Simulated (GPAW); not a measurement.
A run of GPAW 26.7.0 is set up as follows.

The input run.py:

```python
from ase.dft.bandgap import bandgap
from ase.io import read, write
from ase.units import GPa
from gpaw import GPAW, PW

atoms = read('POSCAR')

calc = GPAW(mode=PW(600),
            xc='PBE',
            kpts={'size': (9, 9, 5), 'gamma': True},
            occupations={'name': 'methfessel-paxton', 'order': 0, 'width': 0.023},
            nbands=24,
            convergence={'density': 1e-05, 'energy': 1e-05},
            maxiter=150,
            txt='gpaw.txt')
atoms.calc = calc
energy = atoms.get_potential_energy()
forces = atoms.get_forces()
stress = atoms.get_stress()
calc.write('gs.gpw')
write('result.traj', atoms)
print(f'Energy: {energy:.6f} eV')
print('Forces (eV/A):')
print(forces.round(4))
print('Stress (GPa):', (stress / GPa).round(3))
print('Fermi level:', round(calc.get_fermi_level(), 4), 'eV')
print(f'Gap: {bandgap(calc)[0]:.4f} eV, direct: {bandgap(calc, direct=True)[0]:.4f} eV')
```

The input POSCAR:

```
TiSe2
1.0
    3.5360000000      0.0000000000      0.0000000000
   -1.7680000000      3.0622658278      0.0000000000
    0.0000000000      0.0000000000      6.0040000000
Se Ti
2 1
Direct
    0.6666666667      0.3333333333      0.7448000000
    0.3333333333      0.6666666667      0.2552000000
    0.0000000000      0.0000000000      0.0000000000
```

Potentials or basis: GPAW PAW data sets (gpaw-data 1.2.1), pw.

Launch:

```sh
$ OMP_NUM_THREADS=1 python run.py
```

Q: Estimate the band gap on the k mesh.

A: None (metal or under the smearing width).

Q: What does it give for the pressure?

A: 1.4 GPa.

Q: Estimate the largest force.

A: 0.101 eV/Å.

Forces on the atoms (eV/Å):
```
Se   0.000  0.000 -0.101
Se   0.000  0.000  0.101
Ti   0.000  0.000  0.000
```

Caveat: this functional lacks dispersion, which binds the layers, so the pressure and a relaxed spacing across them are unreliable.

Time and hardware: the PBE single point behind this (3 atoms in its input) took 39 s of wall time on one thread of Arm Neoverse V2. The host was shared with other jobs.
